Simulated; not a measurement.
**Y3SbO7: Field gradients at the nuclei**

The cell is a computed structure from the Materials Project (it need not be an observed phase), taken as it stands.

Space group Cmcm (No. 63); a = 7.4196, b = 10.4971, c = 7.4575 Å.

```
site  Wyckoff  site symmetry       x       y       z
  Y1       4b          2/m..  0.5000  0.0000  0.0000
  Y3       8g            ..m  0.7343  0.7345  0.7500
  Sb       4a          2/m..  0.0000  0.0000  0.0000
  O9       4c            m2m  0.5000  0.8626  0.7500
 O11       4c            m2m  0.5000  0.1300  0.7500
 O13       4c            m2m  0.5000  0.5680  0.7500
 O15      16h              1  0.1962  0.1244  0.0300
```

One atom of each set is listed; the run and its k-mesh use a cell of 22 atoms with edges of 6.43, 6.43, 7.46 Å.

All values are calculated (DFT, LDA, plane waves and PAW, scalar-relativistic, 420 eV cutoff, Γ-centred 4×4×3 k-points, Fermi–Dirac smearing 0.02 eV), not measured.

C_Q = eQV_zz/h, which is 24.18 MHz for Q = 1 b and V_zz = 10²¹ V/m²; η = (V_xx − V_yy)/V_zz.

Sb-121: I = 5/2, Q = -543.0 mb; O-17: I = 5/2, Q = -25.58 mb. Quadrupole moments are those of Pyykkö's year-2017 table.

```tsv
site	atoms	first shell	V_xx, V_yy, V_zz (10²¹ V/m²)	η	C_Q (MHz)
Y1	2	8 O at 2.31–2.61 Å	0.27, 10.35, -10.62	0.95	–
Y3	4	7 O at 2.20–2.46 Å	1.12, 7.11, -8.24	0.73	–
Sb	2	6 O at 1.97–2.00 Å	-4.33, -8.43, 12.76	0.32	-168
O9	2	4 Y at 2.20–2.36 Å	0.39, 2.36, -2.75	0.72	1.70
O11	2	4 Y at 2.26–2.31 Å	-0.033, -0.66, 0.69	0.90	-0.429
O13	2	2 Sb at 2.00 Å, 2 Y at 2.46 Å	0.19, 6.75, -6.93	0.95	4.29
O15	8	1 Sb at 1.97 Å, 2 Y at 2.27–2.40 Å; also 1 Y at 2.61 Å	-3.17, -4.45, 7.61	0.17	-4.71
```

At O15 V_zz points along its shortest bond, to Sb (within 12°).

Y has no stable isotope with a ground-state quadrupole moment in the table, so no C_Q is given.

At this cell the LDA pressure is -6 GPa, so with LDA the cell would shrink if it were relaxed. The largest force is 0.3 eV/Å, so the atoms aren't at the calculated equilibrium and relaxing them would move these values. Without spin–orbit coupling (the program notes it for Sb and Y) the gradients can shift by some per cent, and by up to a factor of two, as the program warns. Where η is near 1 the sign of V_zz means little.

The run behind this (22 atoms in its input) needed 30 s of wall time on one thread of AMD EPYC 9R14 (Zen 4). Launch command: `dft run input.yaml --threads 1 --pin off --max-ram 2560MiB --backend cpu --events-out ev --progress --plain --runs-dir out`. The host was shared with other jobs. The program was a development build.
